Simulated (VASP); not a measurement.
# CsH (Pm-3m) in VASP: a series of runs

Runs on CsH. Level: PBE. Tasks: single point.

Everything below comes from runs of VASP 6.6.1. Logs are shortened: lines on timing, memory, paths and dates and some standing lists are left out, and cuts for length are marked.

## 1. The crystal as given

The structure is cubic, space group Pm-3m (No. 221). Conventional cell: a = 3.818 Å, b = 3.818 Å, c = 3.818 Å, α = 90.00°, β = 90.00°, γ = 90.00°. Cs (site symmetry m-3m) has 8 H at 3.31 Å as nearest neighbours. Around H (site symmetry m-3m) lie 8 Cs at 3.31 Å.

The cell comes from a database or a generator and needn't be the stable form of this composition.

## 2. Single point, PBE

The input, INCAR:

```
PREC = Normal
ENCUT = 450
EDIFF = 1E-6
ISMEAR = -1
SIGMA = 0.1
LREAL = False
LASPH = True
NELM = 100
ALGO = Normal
ISIF = 2
LWAVE = False
LCHARG = False
GGA = PE
ADDGRID = False
```

The input, KPOINTS:

```
regular mesh
0
Gamma
  4 4 4
```

The input, POSCAR:

```
CsH
1.0
    3.8184085400      0.0000000000      0.0000000000
    0.0000000000      3.8184085400      0.0000000000
    0.0000000000      0.0000000000      3.8184085400
Cs H
1 1
Direct
    0.0000000000      0.0000000000      0.0000000000
    0.5000000000      0.5000000000      0.5000000000
```

Potentials or basis: VASP PAW PBE potentials, release 64 (Cs_sv, H).

The run is started by

```
> cat potpaw_PBE.64/Cs_sv/POTCAR potpaw_PBE.64/H/POTCAR > POTCAR
> mpirun -np 1 vasp_std > vasp.out
```

OUTCAR:

```text
PREC = Normal
   ENCUT = 450
   EDIFF = 1E-6
   ISMEAR = -1
   LREAL = False
   LASPH = True
   NELM = 100
   ISIF = 2
   GGA = PE

 Found     10 irreducible k-points:

 Following reciprocal coordinates:
            Coordinates               Weight
  0.000000  0.000000  0.000000      1.000000
  0.250000  0.000000  0.000000      6.000000
  0.500000  0.000000  0.000000      3.000000
  0.250000  0.250000  0.000000     12.000000
  0.500000  0.250000  0.000000     12.000000
  0.500000  0.500000  0.000000      3.000000
   k-points           NKPTS =     10   k-points in BZ     NKDIM =     10   number of bands    NBANDS=      9
   number of dos      NEDOS =    301   number of ions     NIONS =      2
   total plane-waves  NPLWV =   8000
   dimension x,y,z NGX =    20 NGY =   20 NGZ =   20
   dimension x,y,z NGXF=    40 NGYF=   40 NGZF=   40
   ions per type =               1   1
   NGX,Y,Z   is equivalent  to a cutoff of   8.71,  8.71,  8.71 a.u.
   NGXF,Y,Z  is equivalent  to a cutoff of  17.42, 17.42, 17.42 a.u.
 SYSTEM =  unknown system
   PREC   = normal    normal or accurate (medium, high low for compatibility)
   ISTART =      0    job   : 0-new  1-cont  2-samecut
   ICHARG =      2    charge: 1-file 2-atom 10-const
   ISPIN  =      1    spin polarized calculation?
   LNONCOLLINEAR =      F non collinear calculations
   LSORBIT =      F    spin-orbit coupling
   LASPH  =      T    aspherical Exc in radial PAW
   ENCUT  =  450.0 eV  33.07 Ry    5.75 a.u.   6.60  6.60  6.60*2*pi/ulx,y,z
   NELM   =    100;   NELMIN=  2; NELMDL= -5     # of ELM steps
   EDIFF  = 0.1E-05   stopping-criterion for ELM
   LREAL  =      F    real-space projection
   EDIFFG = 0.1E-04   stopping-criterion for IOM
   NSW    =      0    number of steps for IOM
   IBRION =     -1    ionic relax: 0-MD 1-quasi-New 2-CG
   NFREE  =      0    steps in history (QN), initial steepest desc. (CG)
   ISIF   =      2    stress and relaxation
   ISYM   =      2    0-nonsym 1-usesym 2-fastsym
   POTIM  = 0.5000    time-step for ionic-motion
   TEBEG  =    0.0;   TEEND  =   0.0 temperature during run
   PSTRESS=    0.0 pullay stress
   NELECT =      10.0000    total number of electrons
   NUPDOWN=      -1.0000    fix difference up-down
   EMIN   =  10.00;   EMAX   =-10.00  energy-range for DOS
   EFERMI =   0.00;   METHOD = LEGACY
   ISMEAR =    -1;   SIGMA  =   0.10  broadening in eV -4-tet -1-fermi 0-gaus
   EFERMI_NEDOS =   21; number of points for ismear=-14 and -15
   IALGO  =     38    algorithm
   IMIX   =      4    mixing-type and parameters
     AMIX     =   0.40;   BMIX     =  1.00
     AMIX_MAG =   1.60;   BMIX_MAG =  1.00
  volume/ion in A,a.u.               =      27.84       187.85
  Fermi-wavevector in a.u.,A,eV,Ry     =   0.923689  1.745519 11.608509  0.853201
  Thomas-Fermi vector in A             =   2.049353
   LORBIT       =      0    0 simple, 1 ext, 2 COOP (PROOUT), +10 PAW based schemes
   GGA     = PE    functional components
   LHFCALC =     F    Hartree Fock is set to
   AEXX    =    0.0000 exact exchange contribution
   IVDW    =     0    specifies the selected vdW correction
   LEPSILON=     F    determine dielectric tensor
   LRPA    =     F    only Hartree local field effects (RPA)
 non-spin polarized calculation
  energy-cutoff  :      450.00
  volume of cell :       55.67
 maximum number of plane-waves:      1228
   NGX = 13   NGY = 13   NGZ = 13

 number of electron      10.0000026 magnetization

 Free energy of the ion-electron system (eV)
  ---------------------------------------------------
  ext. energy  EPLUGINS =         0.00000000
  ---------------------------------------------------
  free energy    TOTEN  =        -4.44279972 eV

  energy without entropy =       -4.44279931  energy(sigma->0) =       -4.44279952

 E-fermi :   1.9654     XC(G=0):  -7.9414

 val. band max:        0.7115416357   @ k =   0.5000   0.5000   0.5000
 cond. band min:       3.3425797407   @ k =   0.5000   0.0000   0.0000
 fundamental gap:      2.6310381050
 Fermi energy:         1.9653689954

 k-point     1 :       0.0000    0.0000    0.0000
  band No.  band energies     occupation
      1     -21.1325      2.00000
      2      -7.2117      2.00000
      3      -7.2117      2.00000
      4      -7.2117      2.00000
      5      -1.2709      2.00000
      6       4.0519      0.00000
      7       4.0519      0.00000
      8       7.8514      0.00000
      9      10.0908      0.00000

 k-point     2 :       0.2500    0.0000    0.0000
  band No.  band energies     occupation
      1     -21.0563      2.00000
      2      -8.0415      2.00000
      3      -7.1361      2.00000
      4      -7.1361      2.00000
      5      -0.4860      2.00000
      6       4.3942      0.00000
      7       4.4794      0.00000
      8       7.6580      0.00000
      9       7.8502      0.00000

 k-point     3 :       0.5000    0.0000    0.0000
  band No.  band energies     occupation
      1     -20.9773      2.00000
      2      -8.7158      2.00000
      3      -7.0579      2.00000
      4      -7.0579      2.00000
      5       0.4490      2.00000
      6       3.3426      0.00000
      7       4.8326      0.00000
      8       6.7869      0.00000
      9       6.7869      0.00000

 k-point     4 :       0.2500    0.2500    0.0000
  band No.  band energies     occupation
      1     -20.9818      2.00000
      2      -7.9718      2.00000
      3      -7.8638      2.00000
      4      -7.0638      2.00000
      5      -0.1705      2.00000
      6       4.3355      0.00000
      7       6.0023      0.00000
      8       6.5608      0.00000
      9       7.9270      0.00000

 k-point     5 :       0.5000    0.2500    0.0000
  band No.  band energies     occupation
      1     -20.9048      2.00000
      2      -8.5671      2.00000
      3      -7.7876      2.00000
      4      -6.9892      2.00000
      5      -0.0269      2.00000
      6       4.3088      0.00000
      7       6.2632      0.00000
      8       6.2820      0.00000
      9       7.1760      0.00000

 k-point     6 :       0.5000    0.5000    0.0000
  band No.  band energies     occupation
      1     -20.8300      2.00000
      2      -8.4057      2.00000
      3      -8.4057      2.00000
      4      -6.9183      2.00000
      5      -0.5391      2.00000
      6       5.1228      0.00000
      7       7.0010      0.00000
      8       7.5407      0.00000
      9       7.5407      0.00000

 [... further k-points ...]

------------------------ aborting loop because EDIFF is reached ----------------------------------------

  FORCE on cell =-STRESS in cart. coord.  units (eV):
  Direction    XX          YY          ZZ          XY          YZ          ZX
  --------------------------------------------------------------------------------------
  -------------------------------------------------------------------------------------
  Total        0.1342322      0.1342322      0.1342322      0.0000000      0.0000000      0.0000000
  in kB        3.8629590      3.8629590      3.8629590      0.0000000      0.0000000      0.0000000
  external PRESSURE =       3.8629590 kB  Pullay stress =       0.0000000 kB

 VOLUME and BASIS-vectors are now :
 -----------------------------------------------------------------------------
  energy-cutoff  :      450.00
  volume of cell :       55.67
      direct lattice vectors                 reciprocal lattice vectors
     3.818408540  0.000000000  0.000000000     0.261889211  0.000000000  0.000000000
     0.000000000  3.818408540  0.000000000     0.000000000  0.261889211  0.000000000
     0.000000000  0.000000000  3.818408540     0.000000000  0.000000000  0.261889211

 POSITION                                       TOTAL-FORCE (eV/Angst)
 -----------------------------------------------------------------------------------
      0.00000      0.00000      0.00000         0.000000      0.000000      0.000000
      1.90920      1.90920      1.90920         0.000000      0.000000      0.000000
 -----------------------------------------------------------------------------------
    total drift:                               -0.000000      0.000000      0.000000

  FREE ENERGIE OF THE ION-ELECTRON SYSTEM (eV)
  ---------------------------------------------------
  free  energy   TOTEN  =        -4.4427997215 eV

  energy  without entropy=       -4.4427993141  energy(sigma->0) =       -4.44279952
```

It took 3 s on 1 thread of Intel Xeon Platinum 8259CL at 2.50GHz (Skylake/Cascade Lake), shared host; peak memory 0.12 GiB.

The run converged, but some of its settings lie outside the range that counts as converged, so its numbers aren't taken as properties of the crystal.

What came out:

- Free energy: -4.4428 eV
- Pressure: 0.4 GPa
- Band gap on the k mesh: 2.63 eV, indirect (least direct gap 2.72 eV)

Caveat: spin-orbit coupling is left out, which moves the levels of the heavy elements.

## 3. Single point, PBE

Edit INCAR of step 2 so:

```diff
@@ -1,2 +1,2 @@
-PREC = Normal
+PREC = Accurate
 ENCUT = 450
@@ -5,3 +5,3 @@
 SIGMA = 0.1
-LREAL = False
+LREAL = Auto
 LASPH = True
```

KPOINTS is that of step 2.

POSCAR is that of step 2.

Potentials or basis: VASP PAW PBE potentials, release 64 (Cs_sv, H).

The run is started by

```
> cat potpaw_PBE.64/Cs_sv/POTCAR potpaw_PBE.64/H/POTCAR > POTCAR
> mpirun -np 1 vasp_std > vasp.out
```

It took 6.1 s on 1 thread of Intel Xeon Platinum 8259CL at 2.50GHz (Skylake/Cascade Lake), shared host; peak memory 0.15 GiB.

The run converged, but some of its settings lie outside the range that counts as converged, so its numbers aren't taken as properties of the crystal.

Results:

```
Free energy            : -4.4426 eV
Pressure               : 0.4 GPa
Band gap on the k mesh : 2.63 eV, indirect (least direct gap 2.72 eV)
```

Caveat: spin-orbit coupling is left out, which moves the levels of the heavy elements.

## 4. Single point, PBE

Edit INCAR of step 3 so:

```diff
@@ -2,6 +2,6 @@
 ENCUT = 450
-EDIFF = 1E-6
+EDIFF = 0.01
 ISMEAR = -1
 SIGMA = 0.1
-LREAL = Auto
+LREAL = False
 LASPH = True
```

KPOINTS is that of step 3.

POSCAR is that of step 3.

Potentials or basis: VASP PAW PBE potentials, release 64 (Cs_sv, H).

The run is started by

```
> cat potpaw_PBE.64/Cs_sv/POTCAR potpaw_PBE.64/H/POTCAR > POTCAR
> mpirun -np 1 vasp_std > vasp.out
```

OUTCAR:

```text
PREC = Accurate
   ENCUT = 450
   EDIFF = 0.01
   ISMEAR = -1
   LREAL = False
   LASPH = True
   NELM = 100
   ISIF = 2
   GGA = PE

 Found     10 irreducible k-points:

 Following reciprocal coordinates:
            Coordinates               Weight
  0.000000  0.000000  0.000000      1.000000
  0.250000  0.000000  0.000000      6.000000
  0.500000  0.000000  0.000000      3.000000
  0.250000  0.250000  0.000000     12.000000
  0.500000  0.250000  0.000000     12.000000
  0.500000  0.500000  0.000000      3.000000
   k-points           NKPTS =     10   k-points in BZ     NKDIM =     10   number of bands    NBANDS=      9
   number of dos      NEDOS =    301   number of ions     NIONS =      2
   total plane-waves  NPLWV =  21952
   dimension x,y,z NGX =    28 NGY =   28 NGZ =   28
   dimension x,y,z NGXF=    56 NGYF=   56 NGZF=   56
   ions per type =               1   1
   NGX,Y,Z   is equivalent  to a cutoff of  12.19, 12.19, 12.19 a.u.
   NGXF,Y,Z  is equivalent  to a cutoff of  24.38, 24.38, 24.38 a.u.
 SYSTEM =  unknown system
   PREC   = accura    normal or accurate (medium, high low for compatibility)
   ISTART =      0    job   : 0-new  1-cont  2-samecut
   ICHARG =      2    charge: 1-file 2-atom 10-const
   ISPIN  =      1    spin polarized calculation?
   LNONCOLLINEAR =      F non collinear calculations
   LSORBIT =      F    spin-orbit coupling
[... 64 lines left out ...]
      4      -7.2055      2.00000
      5      -1.2778      2.00000
      6       4.0525      0.00000
      7       4.0525      0.00000
      8       7.8440      0.00000
      9      10.0949      0.00000
[... 49 lines left out ...]
 k-point     6 :       0.5000    0.5000    0.0000
  band No.  band energies     occupation
      1     -20.8240      2.00000
      2      -8.4006      2.00000
      3      -8.4006      2.00000
      4      -6.9119      2.00000
      5      -0.5466      2.00000
      6       5.1235      0.00000
      7       6.9970      0.00000
      8       7.5395      0.00000
      9       7.5395      0.00000

 [... further k-points ...]

------------------------ aborting loop because EDIFF is reached ----------------------------------------

  FORCE on cell =-STRESS in cart. coord.  units (eV):
  Direction    XX          YY          ZZ          XY          YZ          ZX
  --------------------------------------------------------------------------------------
  -------------------------------------------------------------------------------------
  Total        0.0379997      0.0379997      0.0379997      0.0000000      0.0000000     -0.0000000
  in kB        1.0935633      1.0935633      1.0935633      0.0000000      0.0000000     -0.0000000
  external PRESSURE =       1.0935633 kB  Pullay stress =       0.0000000 kB

 VOLUME and BASIS-vectors are now :
 -----------------------------------------------------------------------------
  energy-cutoff  :      450.00
  volume of cell :       55.67
      direct lattice vectors                 reciprocal lattice vectors
     3.818408540  0.000000000  0.000000000     0.261889211  0.000000000  0.000000000
     0.000000000  3.818408540  0.000000000     0.000000000  0.261889211  0.000000000
     0.000000000  0.000000000  3.818408540     0.000000000  0.000000000  0.261889211

 POSITION                                       TOTAL-FORCE (eV/Angst)
 -----------------------------------------------------------------------------------
      0.00000      0.00000      0.00000         0.000000      0.000000      0.000000
      1.90920      1.90920      1.90920         0.000000      0.000000      0.000000
 -----------------------------------------------------------------------------------
    total drift:                               -0.000000      0.000000      0.000000

  FREE ENERGIE OF THE ION-ELECTRON SYSTEM (eV)
  ---------------------------------------------------
  free  energy   TOTEN  =        -4.4426067085 eV

  energy  without entropy=       -4.4426063187  energy(sigma->0) =       -4.44260651
```

OSZICAR:

```text
N       E                     dE             d eps       ncg     rms          rms(c)
DAV:   1     0.392282613414E+02    0.39228E+02   -0.40053E+03   180   0.824E+02
DAV:   2    -0.275760055907E+01   -0.41986E+02   -0.40223E+02   222   0.132E+02
DAV:   3    -0.518891295019E+01   -0.24313E+01   -0.24296E+01   215   0.360E+01
DAV:   4    -0.520200591074E+01   -0.13093E-01   -0.13092E-01   242   0.283E+00
DAV:   5    -0.520204901537E+01   -0.43105E-04   -0.43104E-04   197   0.133E-01    0.351E+00
DAV:   6    -0.456862762264E+01    0.63342E+00   -0.93968E-01   193   0.376E+00    0.143E+00
DAV:   7    -0.443371307674E+01    0.13491E+00   -0.85566E-01   204   0.339E+00    0.566E-01
DAV:   8    -0.444597607547E+01   -0.12263E-01   -0.47109E-02   184   0.106E+00    0.220E-01
DAV:   9    -0.444260670847E+01    0.33694E-02   -0.11781E-02   144   0.450E-01
   1 F= -.44426067E+01 E0= -.44426065E+01  d E =-.389786E-06
```

It took 3.6 s on 1 thread of Intel Xeon Platinum 8259CL at 2.50GHz (Skylake/Cascade Lake), shared host; peak memory 0.15 GiB.

The run converged, but some of its settings lie outside the range that counts as converged, so its numbers aren't taken as properties of the crystal.

What came out:

| Item | Value |
| --- | --- |
| Free energy | -4.4426 eV |
| Pressure | 0.1 GPa |
| Band gap on the k mesh | 2.64 eV, indirect (least direct gap 2.73 eV) |

Caveat: spin-orbit coupling is left out, which moves the levels of the heavy elements.
